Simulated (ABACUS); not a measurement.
**TaC in ABACUS: convergence with radius**

The system is TaC.

```
Ta C
1.0
     0.00000    2.22300    2.22300
     2.22300    0.00000    2.22300
     2.22300    2.22300    0.00000
Ta C
1 1
Direct
  0.00000 0.00000 0.00000
  0.50000 0.50000 0.50000
```

* Program: ABACUS 3.10.1
* Task: convergence study
* Functional: RPBE
* Potentials or basis: PseudoDojo NC SR 0.5 PBE standard
* Cutoff: 1361 eV
* Density cutoff: 5442 eV
* Basis: TZDP LCAO (the cutoffs set its grid)
* k mesh: 9 × 9 × 9
* Occupations: gaussian, width 0.1 eV
* Spin: no spin polarisation

These are the settings of the first run; the series varies radius, with any setting tied to it.

Hardware: 4 MPI ranks on Intel(R) Xeon(R) Platinum 8488C (Sapphire Rapids) (shared host).

```tsv
radius	energy less the tightest run, at zero smearing (meV/atom)	pressure (GPa)	SCF cycles	CPU time (s)
4.5 bohr	316.81	-3.72	10	13
5 bohr	64.58	6.81	9	15
6 bohr	6.13	10.41	10	27
7 bohr	8.68	10.53	10	53
8 bohr	6.29	10.52	10	110
9 bohr	2.66	10.28	10	190
10 bohr	0.00	10.67	10	350
```

Not settled before the last step: the energy (to 1 meV/atom), the pressure (to 0.1 GPa). The tightest run that finished is the yardstick and may itself not be fully converged.

Caveat, for the tightest run too: the atomic orbitals were generated for these runs and aren't a published set; the potentials were made for another functional, which shifts forces and pressure; the basis of atomic orbitals isn't converged, which shifts pressures, moduli and gaps. The run has no spin-orbit coupling, so splittings on Ta are missing.
